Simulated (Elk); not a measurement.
**CaO in Elk: the effect of functional**

Crystal: CaO.

```
Ca O
1.0
     0.00000    2.40356    2.40356
     2.40356    0.00000    2.40356
     2.40356    2.40356    0.00000
Ca O
1 1
Direct
  0.00000 0.00000 0.00000
  0.50000 0.50000 0.50000
```

The cell is a database's computed one.

Alike in all runs:

- Program: Elk 11.2.3 (patched build)
- Task: band structure
- k mesh: 8 × 8 × 8
- Occupations: fermi-dirac, width 0.05 eV
- Spin: no spin polarisation

| functional | potentials or basis | rgkmax | gap on the mesh (eV) |
| --- | --- | --- | --- |
| LDA | APW+lo converged | 10 | 3.48 |
| PBEsol | APW+lo converged | 10 | 3.55 |
| PBE | APW+lo converged | 10 | 3.65 |
| RPBE | APW+lo converged | 10 | 3.77 |
| BLYP | APW+lo converged | 10 | 3.75 |
| r2SCAN | APW+lo | 8 | 3.83 |
| WC | APW+lo converged | 10 | 3.57 |
| AM05 | APW+lo converged | 10 | 3.60 |
| TB-mBJ | APW+lo | 8 | ? |

Task: What does the run with functional TB-mBJ give?

Result: gap on the mesh 5.21 eV.

Caveats: this program builds an approximate local potential for meta-GGAs, so gaps lie well below those of generalised Kohn-Sham codes, and volumes and moduli can be off by 1 to 2 % and 10 % (some runs); this is a model potential without an energy functional, so only levels have meaning (some runs).

Timing: 9 timed runs behind this (inputs of 2 atoms) needed 38 to 60 s of wall time each (median 40 s), on 2 threads of Arm Neoverse V1. For example: PBEsol band structure, 38 s; RPBE band structure, 39 s; LDA band structure, 40 s; PBE band structure, 40 s; BLYP band structure, 45 s; r2SCAN band structure, 60 s. This isn't a like-for-like benchmark. The hosts were shared with other jobs, which can slow a run.
